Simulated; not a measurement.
**BaHg: convergence with k mesh**

Input of the first run (k mesh 2 × 2 × 2); the others differ in this setting and in those tied to it:

Contents of input.yaml:

```yaml
crystal:
  lattice:
    - [4.17876004, 0.0, 0.0]
    - [0.0, 4.17876004, 0.0]
    - [0.0, 0.0, 4.17876004]
  atoms:
    - { symbol: Hg, position: [0.5, 0.5, 0.5] }
    - { symbol: Ba, position: [0.0, 0.0, 0.0] }
hamiltonian:
  xc: r2scan
  pseudopotentials: { kind: paw }
kpoints:
  mp_grid: { grid: [2, 2, 2] }
scf:
  occupations: { method: fermi_dirac, width: 0.1 }
output:
  forces: true
  stress: true
  eigenvalues: true
```

Potentials or basis: built-in PAW.

Launch:

```sh
$ dft run input.yaml --threads 2 --pin off --max-ram 5632MiB --backend cpu --events-out ev --progress --plain --runs-dir out
```

The cell comes from a database or a generator and needn't be the stable form of this composition.

Hardware: 2 threads of Arm Neoverse V2, with other jobs on the host.

Q: The values tried are 2 × 2 × 2, 3 × 3 × 3, 4 × 4 × 4, 5 × 5 × 5, 6 × 6 × 6, 7 × 7 × 7, 9 × 9 × 9, 11 × 11 × 11, loosest first. From which on does the pressure stay within 0.1 GPa of the tightest run that finished?

A: From 5 × 5 × 5 on.

| k mesh | energy less the tightest run, at zero smearing (meV/atom) | pressure (GPa) | SCF cycles | CPU time (s) | peak memory (GiB) |
| --- | --- | --- | --- | --- | --- |
| 2 × 2 × 2 | -321.92 | -1.20 | 7 | 2 | 0.43 |
| 3 × 3 × 3 | 67.77 | -0.73 | 6 | 1.9 | 0.43 |
| 4 × 4 × 4 | 12.03 | -0.55 | 7 | 2.8 | 0.45 |
| 5 × 5 × 5 | -3.26 | -0.21 | 8 | 3.1 | 0.45 |
| 6 × 6 × 6 | -7.53 | -0.13 | 8 | 4.4 | 0.47 |
| 7 × 7 × 7 | 2.64 | -0.22 | 8 | 4.4 | 0.47 |
| 9 × 9 × 9 | -5.74 | -0.32 | 8 | 7.2 | 0.5 |
| 11 × 11 × 11 | 0.00 | -0.23 | 8 | 9.8 | 0.53 |

Not settled before the last step: the energy (to 1 meV/atom). Meshes of other sizes hit other points, so gaps and Fermi surfaces needn't settle smoothly. The tightest run that finished is the yardstick and may itself not be fully converged.

Caveat, for the tightest run too: the PAW data sets come from PBE, with cores solved anew for the run's functional, which leaves a small shift of forces and pressure. The run has no spin-orbit coupling, so splittings on Ba, Hg are missing.
